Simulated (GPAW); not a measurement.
# SiOs (Pm-3m) in GPAW: convergence with plane-wave cutoff (eV)

Aim: find how far plane-wave cutoff (eV) must go before the results for SiOs settle, at PBE. This setting moves, with any that are tied to it; all else stays.

All numbers are computed with GPAW 26.7.0; they aren't measurements. Logs are shortened: lines on timing, memory, paths and dates and some standing lists are left out, and cuts for length are marked. The log counts tension as positive stress, the text compression.

## 1. Starting point

Symmetry: Pm-3m, No. 221, cubic system. The conventional cell has a = 2.938 Å, b = 2.938 Å, c = 2.938 Å, α = 90.00°, β = 90.00°, γ = 90.00°. Around Os (site symmetry m-3m) lie 8 Si at 2.54 Å. Si (site symmetry m-3m) has 8 Os at 2.54 Å as nearest neighbours.

The cell comes from a database or a generator and needn't be the stable form of this composition.

## 2. With plane-wave cutoff (eV) 200

Input file run.py:

```python
from ase.dft.bandgap import bandgap
from ase.io import read, write
from ase.units import GPa
from gpaw import GPAW, PW

atoms = read('SiOs.xyz')

calc = GPAW(mode=PW(200),
            xc='PBE',
            kpts={'size': (9, 9, 9), 'gamma': True},
            occupations={'name': 'fermi-dirac', 'width': 0.05},
            nbands=19,
            convergence={'density': 1e-05, 'energy': 1e-05},
            maxiter=100,
            txt='gpaw.txt')
atoms.calc = calc
energy = atoms.get_potential_energy()
forces = atoms.get_forces()
stress = atoms.get_stress()
calc.write('gs.gpw')
write('result.traj', atoms)
print(f'Energy: {energy:.6f} eV')
print('Forces (eV/A):')
print(forces.round(4))
print('Stress (GPa):', (stress / GPa).round(3))
print('Fermi level:', round(calc.get_fermi_level(), 4), 'eV')
print(f'Gap: {bandgap(calc)[0]:.4f} eV, direct: {bandgap(calc, direct=True)[0]:.4f} eV')
```

Input file SiOs.xyz:

```xyz
2
Lattice="2.9377890000 0.0000000000 0.0000000000 0.0000000000 2.9377890000 0.0000000000 0.0000000000 0.0000000000 2.9377890000" Properties=species:S:1:pos:R:3 pbc="T T T"
Os     0.0000000000      0.0000000000      0.0000000000
Si     1.4688945000      1.4688945000      1.4688945000
```

Potentials or basis: GPAW PAW data sets (gpaw-data 1.2.1), pw.

Run with:

```console
> OMP_NUM_THREADS=1 python run.py
```

gpaw.txt:

```text
__  _  _
 | _ |_)|_||  |
 |__||  | ||/\| - 26.7.0

Input parameters:
  mode=PW(ecut=200.0),
  convergence={'density': 1e-05, 'energy': 1e-05},
  kpts=MonkhorstPack(size=(9, 9, 9), gamma=True),
  maxiter=100,
  nbands=19,
  occupations=Occupations(name='fermi-dirac', width=0.05),
  xc=XC(name='PBE')

Diagonalizing LCAO Hamiltonian
Converting LCAO to pw mode
   .------.
  /|      |
 * |      |
 | | Si   |
 | .------.
 |/      /
 Os-----*

Atoms  # Å, Bohr magnetons
|   | symbol |        x |        y |        z |    initial magnetic moments |
|---|--------|----------|----------|----------|-----------------------------|
| 0 |     Os | 0.000000 | 0.000000 | 0.000000 | ( 0.0000,  0.0000,  0.0000) |
| 1 |     Si | 1.468894 | 1.468894 | 1.468894 | ( 0.0000,  0.0000,  0.0000) |

Unit cell  # Å
| periodic |        x |        y |        z |  lengths |    angles |
|----------|----------|----------|----------|----------|-----------|
|      yes | 2.937789 | 0.000000 | 0.000000 | 2.937789 | 90.000000 |
|      yes | 0.000000 | 2.937789 | 0.000000 | 2.937789 | 90.000000 |
|      yes | 0.000000 | 0.000000 | 2.937789 | 2.937789 | 90.000000 |

Number of symmetries: 48
Symmetry operations  # r_c * U_cc + t_c -> r_c
|    | kind |            matrix            |
|----|------|------------------------------|
|  0 |  E   |  1, 0, 0,  0, 1, 0,  0, 0, 1 |
|  1 |  σ   |  1, 0, 0,  0, 1, 0,  0, 0,-1 |
|  2 |  σ   |  1, 0, 0,  0, 0, 1,  0, 1, 0 |
|  3 |  C4  |  1, 0, 0,  0, 0, 1,  0,-1, 0 |
|  4 |  C4  |  1, 0, 0,  0, 0,-1,  0, 1, 0 |
|  5 |  σ   |  1, 0, 0,  0, 0,-1,  0,-1, 0 |
|  6 |  σ   |  1, 0, 0,  0,-1, 0,  0, 0, 1 |
|  7 |  C2  |  1, 0, 0,  0,-1, 0,  0, 0,-1 |
|  8 |  σ   |  0, 1, 0,  1, 0, 0,  0, 0, 1 |
|  9 |  C2  |  0, 1, 0,  1, 0, 0,  0, 0,-1 |
| 10 |  C3  |  0, 1, 0,  0, 0, 1,  1, 0, 0 |
| 11 |  S6  |  0, 1, 0,  0, 0, 1, -1, 0, 0 |
| 12 |  S6  |  0, 1, 0,  0, 0,-1,  1, 0, 0 |
| 13 |  C3  |  0, 1, 0,  0, 0,-1, -1, 0, 0 |
| 14 |  C4  |  0, 1, 0, -1, 0, 0,  0, 0, 1 |
| 15 |  S4  |  0, 1, 0, -1, 0, 0,  0, 0,-1 |
| 16 |  C3  |  0, 0, 1,  1, 0, 0,  0, 1, 0 |
| 17 |  S6  |  0, 0, 1,  1, 0, 0,  0,-1, 0 |
| 18 |  σ   |  0, 0, 1,  0, 1, 0,  1, 0, 0 |
| 19 |  C4  |  0, 0, 1,  0, 1, 0, -1, 0, 0 |
| 20 |  C2  |  0, 0, 1,  0,-1, 0,  1, 0, 0 |
| 21 |  S4  |  0, 0, 1,  0,-1, 0, -1, 0, 0 |
| 22 |  S6  |  0, 0, 1, -1, 0, 0,  0, 1, 0 |
| 23 |  C3  |  0, 0, 1, -1, 0, 0,  0,-1, 0 |
| 24 |  S6  |  0, 0,-1,  1, 0, 0,  0, 1, 0 |
| 25 |  C3  |  0, 0,-1,  1, 0, 0,  0,-1, 0 |
| 26 |  C4  |  0, 0,-1,  0, 1, 0,  1, 0, 0 |
| 27 |  σ   |  0, 0,-1,  0, 1, 0, -1, 0, 0 |
| 28 |  S4  |  0, 0,-1,  0,-1, 0,  1, 0, 0 |
| 29 |  C2  |  0, 0,-1,  0,-1, 0, -1, 0, 0 |
| 30 |  C3  |  0, 0,-1, -1, 0, 0,  0, 1, 0 |
| 31 |  S6  |  0, 0,-1, -1, 0, 0,  0,-1, 0 |
| 32 |  C4  |  0,-1, 0,  1, 0, 0,  0, 0, 1 |
| 33 |  S4  |  0,-1, 0,  1, 0, 0,  0, 0,-1 |
| 34 |  S6  |  0,-1, 0,  0, 0, 1,  1, 0, 0 |
| 35 |  C3  |  0,-1, 0,  0, 0, 1, -1, 0, 0 |
| 36 |  C3  |  0,-1, 0,  0, 0,-1,  1, 0, 0 |
| 37 |  S6  |  0,-1, 0,  0, 0,-1, -1, 0, 0 |
| 38 |  σ   |  0,-1, 0, -1, 0, 0,  0, 0, 1 |
| 39 |  C2  |  0,-1, 0, -1, 0, 0,  0, 0,-1 |
| 40 |  σ   | -1, 0, 0,  0, 1, 0,  0, 0, 1 |
| 41 |  C2  | -1, 0, 0,  0, 1, 0,  0, 0,-1 |
| 42 |  C2  | -1, 0, 0,  0, 0, 1,  0, 1, 0 |
| 43 |  S4  | -1, 0, 0,  0, 0, 1,  0,-1, 0 |
| 44 |  S4  | -1, 0, 0,  0, 0,-1,  0, 1, 0 |
| 45 |  C2  | -1, 0, 0,  0, 0,-1,  0,-1, 0 |
| 46 |  C2  | -1, 0, 0,  0,-1, 0,  0, 0, 1 |
| 47 |  i   | -1, 0, 0,  0,-1, 0,  0, 0,-1 |

BZ-sampling:
  Number of BZ points: 729
  Number of IBZ points: 35

  Monkhorst-Pack size: [9, 9, 9]
  Monkhorst-Pack shift: [0, 0, 0]

K-points  # in reciprocal-cell coordinates
|     |                                coordinates |     weight |
|-----|--------------------------------------------|------------|
|   0 | (  0.00000000,   0.00000000,   0.00000000) | 0.00137174 |
|   1 | (  0.11111111,   0.00000000,   0.00000000) | 0.00823045 |
|   2 | (  0.11111111,   0.11111111,   0.00000000) | 0.01646091 |
|   3 | (  0.11111111,   0.11111111,   0.11111111) | 0.01097394 |
|   4 | (  0.22222222,   0.00000000,   0.00000000) | 0.00823045 |
|   5 | (  0.22222222,   0.11111111,   0.00000000) | 0.03292181 |
|   6 | (  0.22222222,   0.11111111,   0.11111111) | 0.03292181 |
|   7 | (  0.22222222,   0.22222222,   0.00000000) | 0.01646091 |
|   8 | (  0.22222222,   0.22222222,   0.11111111) | 0.03292181 |
|   9 | (  0.22222222,   0.22222222,   0.22222222) | 0.01097394 |
| ... |                                            |            |
|  34 | (  0.44444444,   0.44444444,   0.44444444) | 0.01097394 |

Plane wave coefficients: 171
Cutoff: 200.0 eV

Spin-components: 1 (collinear spins)
Bands:           19
Projectors:      11
Spin-degeneracy: 2
Datatype:        complex128

Parallelization:
  kpt:    1
  domain: 1
  band:   1

Density:
  Valence electrons: 18.0
  Components: 1
  Grid points: [10 10 10]
  Charge: 0.0  # |e|

Potential:
  Grid points: [10 10 10]

species:
  Os:
    name:    Osmium
    Z:       76.0
    valence: 14
    core:    62
    charge:  0.0  # [|e|]
    compensation charges:
      type: gauss
      rc: 0.39  # [Å]
      lmax: 2
    cutoffs:
      filter: 2.36  # [Å]
      core: 2.55  # [Å]
    projectors
    | kind |    occ | energy [eV] | rcut [Å] |
    |------|--------|-------------|----------|
    |   6s |  2.000 |      -6.125 |    1.349 |
    |   5p |  6.000 |     -50.878 |    1.397 |
    |   6p |  0.000 |      -1.276 |    1.397 |
    |   5d |  6.000 |      -6.274 |    1.244 |
    |    s |        |      21.086 |    1.349 |
    |    d |        |      20.938 |    1.244 |

    Using partial waves for Os as LCAO basis

  Si:
    name:    Silicon
    Z:       14.0
    valence: 4
    core:    10
    charge:  0.0  # [|e|]
    compensation charges:
      type: gauss
      rc: 0.33  # [Å]
      lmax: 2
    cutoffs:
      filter: 1.86  # [Å]
      core: 2.06  # [Å]
    projectors
    | kind |    occ | energy [eV] | rcut [Å] |
    |------|--------|-------------|----------|
    |   3s |  2.000 |     -10.812 |    1.058 |
    |   3p |  2.000 |      -4.081 |    1.058 |
    |    s |        |      16.399 |    1.058 |
    |    p |        |      23.130 |    1.058 |
    |    d |        |       0.000 |    1.058 |

    Using partial waves for Si as LCAO basis

Reference energy: -476810.301289  # eV

eigensolver:
  PPCG
  Converge bands: occupied
  niter=2

density mixing:
  MSR1-Mixer
  Pratt-step length: 0.05
  Maximum mixing coefficient: 0.75
  Old densities: 10
  SVD Regularization: 0.005
  Good broyden scale: 1.0
  Trust region scale: 1.0
  Backstep threshold: 4.0
  History deletion threshold: 6.0
  Fourier metric: weight=20.0, sigma=0.015

occupation numbers:
  Fermi-Dirac:
    width: 0.0500  # eV

poisson solver:
  ecut: 1600.0  # eV

xc functional:
  name: PBE with 2 nearest neighbor stencil

convergence criteria:
- Maximum integral of absolute [dens]ity change: 1e-05 electrons / valence electron
- Maximum [total energy] change in last 3 cyles: 1e-05 eV / valence electron
- Maximum integral of absolute [eigenst]ate change: 4e-08 eV^2 / valence electron
maximum number of iterations: 100

SCF iterations
|iter     | |      energy | eigst |  dens |
|---------|-|-------------|-------|-------|
|iter:   1| |  -16.688039 | +0.03 |       |
|iter:   2| |  -16.680520 | -3.07 | -1.27 |
|iter:   3| |  -16.667697 | -2.64 | -1.30 |
|iter:   4| |  -16.675823 | -3.34 | -1.85 |
|iter:   5| |  -16.676694 | -4.50 | -2.45 |
|iter:   6| |  -16.676594 | -5.62 | -3.04 |
|iter:   7| |  -16.676593c| -7.99c| -4.06 |
|iter:   8| |  -16.676591c| -8.83c| -4.33 |
|iter:   9| |  -16.676591c| -9.68c| -5.51c|

Converged in 9 steps
Energy contributions relative to reference atoms: (reference = -476810.301289)

Energy contributions:
  Kinetic:          16.707734
  Coulomb:         -14.030052
  Zero:              0.631341
  External:          0.000000
  Xc:              -19.983477
  Entropy:          -0.004274
  Spinorbit:         0.000000
  ----------------------------
  Free energy:     -16.678728
  Extrapolated:    -16.676591

dipole moment: (-10.413182, -10.413182, -10.413182)  # |e|*Ang

Fermi level: 14.648
Eigenvalues  # (at kpt = [0.000, 0.000, 0.000])
| band index |      eig [eV] | occ [0-2] |
|------------|---------------|-----------|
|          0 |       -31.251 |     2.000 |
|          1 |       -31.251 |     2.000 |
|          2 |       -31.251 |     2.000 |
|          3 |         0.301 |     2.000 |
|          4 |         8.826 |     2.000 |
|          5 |         8.826 |     2.000 |
[... 9 lines left out ...]
|         15 |        32.870 |     0.000 |
|         16 |        32.871 |     0.000 |
|        ... |               |           |
|         18 |        33.991 |     0.000 |

No gap
No difference between direct/indirect transitions

Forces  # eV/Ang
|        x |       y |        z |
|----------|---------|----------|
| -0.00000 | 0.00000 | -0.00000 |  # Os   0
|  0.00000 | 0.00000 |  0.00000 |  # Si   1

Stress tensor  # eV/Ang^3
|         x |         y |         z |
|-----------|-----------|-----------|
| -0.024898 |  0.000000 |  0.000000 |
|  0.000000 | -0.024898 |  0.000000 |
|  0.000000 |  0.000000 | -0.024898 |

# Writing to gs.gpw (mode='')
```

Run time: 3.9 s. Hardware: 1 thread of Arm Neoverse V2, shared host; peak memory 0.12 GiB.

Results:

```
Free energy            : -16.6787 eV
Pressure               : 4.0 GPa
Band gap on the k mesh : none (metal or under the smearing width)
```

## 3. With plane-wave cutoff (eV) 250

Changes to run.py since step 2:

```diff
@@ -7,3 +7,3 @@
 
-calc = GPAW(mode=PW(200),
+calc = GPAW(mode=PW(250),
             xc='PBE',
```

SiOs.xyz is that of step 2.

Potentials or basis: GPAW PAW data sets (gpaw-data 1.2.1), pw.

Run with:

```console
> OMP_NUM_THREADS=1 python run.py
```

It took 4.3 s on 1 thread of Arm Neoverse V2, shared host; peak memory 0.12 GiB.

What came out:

- Free energy: -16.7824 eV
- Pressure: 3.7 GPa
- Band gap on the k mesh: none (metal or under the smearing width)

## 4. With plane-wave cutoff (eV) 300

Changes to run.py since step 3:

```diff
@@ -7,3 +7,3 @@
 
-calc = GPAW(mode=PW(250),
+calc = GPAW(mode=PW(300),
             xc='PBE',
```

SiOs.xyz is that of step 3.

Run with:

```console
> OMP_NUM_THREADS=1 python run.py
```

Wall time 4.5 s (1 thread of Arm Neoverse V2, shared host); peak memory 0.12 GiB.

Results:

| Property | Result |
| --- | --- |
| Free energy | -16.9482 eV |
| Pressure | 2.2 GPa |
| Band gap on the k mesh | none (metal or under the smearing width) |

## 5. With plane-wave cutoff (eV) 350

Changes to run.py since step 4:

```diff
@@ -7,3 +7,3 @@
 
-calc = GPAW(mode=PW(300),
+calc = GPAW(mode=PW(350),
             xc='PBE',
```

SiOs.xyz is that of step 4.

Run with:

```console
> OMP_NUM_THREADS=1 python run.py
```

Wall time 5.3 s (1 thread of Arm Neoverse V2, shared host); peak memory 0.13 GiB.

What came out:

```
Free energy            : -17.0905 eV
Pressure               : 3.4 GPa
Band gap on the k mesh : none (metal or under the smearing width)
```

## 6. With plane-wave cutoff (eV) 400

Changes to run.py since step 5:

```diff
@@ -7,3 +7,3 @@
 
-calc = GPAW(mode=PW(350),
+calc = GPAW(mode=PW(400),
             xc='PBE',
```

SiOs.xyz is that of step 5.

Potentials or basis: GPAW PAW data sets (gpaw-data 1.2.1), pw.

Run with:

```console
> OMP_NUM_THREADS=1 python run.py
```

Run time: 5.5 s. Hardware: 1 thread of Arm Neoverse V2, shared host; peak memory 0.13 GiB.

Results:

- Free energy: -17.1637 eV
- Pressure: 5.1 GPa
- Band gap on the k mesh: none (metal or under the smearing width)

## 7. With plane-wave cutoff (eV) 500

Changes to run.py since step 6:

```diff
@@ -7,3 +7,3 @@
 
-calc = GPAW(mode=PW(400),
+calc = GPAW(mode=PW(500),
             xc='PBE',
```

SiOs.xyz is that of step 6.

Run with:

```console
> OMP_NUM_THREADS=1 python run.py
```

Wall time 6.3 s (1 thread of Arm Neoverse V2, shared host); peak memory 0.13 GiB.

The run converged. Its results:

```
Free energy            : -17.1998 eV
Pressure               : 6.4 GPa
Band gap on the k mesh : none (metal or under the smearing width)
```

## 8. With plane-wave cutoff (eV) 600

Changes to run.py since step 7:

```diff
@@ -7,3 +7,3 @@
 
-calc = GPAW(mode=PW(500),
+calc = GPAW(mode=PW(600),
             xc='PBE',
```

SiOs.xyz is that of step 7.

Run with:

```console
> OMP_NUM_THREADS=1 python run.py
```

Wall time 9.9 s (1 thread of Arm Neoverse V2, shared host); peak memory 0.14 GiB.

Results (log left out):

| Quantity | Value |
| --- | --- |
| Free energy | -17.2031 eV |
| Pressure | 6.5 GPa |
| Band gap on the k mesh | none (metal or under the smearing width) |

## 9. With plane-wave cutoff (eV) 800

Changes to run.py since step 8:

```diff
@@ -7,3 +7,3 @@
 
-calc = GPAW(mode=PW(600),
+calc = GPAW(mode=PW(800),
             xc='PBE',
```

SiOs.xyz is that of step 8.

Potentials or basis: GPAW PAW data sets (gpaw-data 1.2.1), pw.

Run with:

```console
> OMP_NUM_THREADS=1 python run.py
```

Wall time 10 s (1 thread of Arm Neoverse V2, shared host); peak memory 0.16 GiB.

Results (log left out):

| Quantity | Value |
| --- | --- |
| Free energy | -17.2037 eV |
| Pressure | 6.5 GPa |
| Band gap on the k mesh | none (metal or under the smearing width) |

## 10. With plane-wave cutoff (eV) 1000

Changes to run.py since step 9:

```diff
@@ -7,3 +7,3 @@
 
-calc = GPAW(mode=PW(800),
+calc = GPAW(mode=PW(1000),
             xc='PBE',
```

SiOs.xyz is that of step 9.

Run with:

```console
> OMP_NUM_THREADS=1 python run.py
```

Run time: 18 s. Hardware: 1 thread of Arm Neoverse V2, shared host; peak memory 0.18 GiB.

It converged, with:

| Item | Value |
| --- | --- |
| Free energy | -17.2038 eV |
| Pressure | 6.5 GPa |
| Band gap on the k mesh | none (metal or under the smearing width) |

## 11. Summary

```tsv
plane-wave cutoff (eV)	energy less the tightest run, at zero smearing (meV/atom)	pressure (GPa)	SCF cycles	CPU time (s)	peak memory (GiB)
200	262.57	3.99	9	3.9	0.12
250	210.74	3.73	9	4.3	0.12
300	127.83	2.18	9	4.5	0.12
350	56.65	3.43	9	5.3	0.13
400	20.04	5.08	9	5.5	0.13
500	2.00	6.36	9	6.3	0.13
600	0.36	6.50	9	9.9	0.14
800	0.06	6.51	9	10	0.16
1000	0.00	6.52	9	18	0.18
```

Against the tightest run, the energy stays within 1 meV/atom from 600 on; the pressure stays within 0.1 GPa from 600 on. The tightest run that finished is the yardstick and may itself not be fully converged.
